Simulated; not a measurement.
Crystal: GaP.

```
Ga P
1.0
     3.84172    0.00000    0.00000
    -1.92086    3.32703    0.00000
     0.00000    0.00000    6.33293
Ga P
2 2
Direct
  0.33333 0.66667 0.00005
  0.66667 0.33333 0.50005
  0.33333 0.66667 0.37395
  0.66667 0.33333 0.87395
```

Measurements of this composition are mostly on another form, of space group No. 216.

Base run:

* Program: an electronic-structure code
* Functional: LDA
* Potentials or basis: built-in PAW
* Cutoff: 420 eV (not typed: the program's choice for these potentials)
* k mesh: 6 × 6 × 3
* Occupations: fermi-dirac, width 0.05 eV
* Spin: spin-orbit coupling, no magnetisation

Its results: band gap on the k mesh 1.16 eV, direct; pressure -2.8 GPa; largest force 0.005 eV/Å.

Question: The run is repeated on the same cell with these changes: functional from LDA to PBE. What comes out?

Answer: Band gap on the k mesh 1.34 eV, direct; pressure 2.5 GPa; largest force 0.006 eV/Å.

PBE binds less tightly than LDA, so the same cell stands under more pressure.

Caveats: the PAW data sets come from PBE, with cores solved anew for the run's functional, which leaves a small shift of forces and pressure (some runs).

Wall time of the runs with 4 atoms in the input: PBE band structure with spin-orbit coupling, 56 s; LDA band structure with spin-orbit coupling, 60 s. They ran on 2 threads of Intel Xeon at 2.7 GHz. This isn't a like-for-like benchmark. The hosts were shared, so the times are rough. The program was a development build.
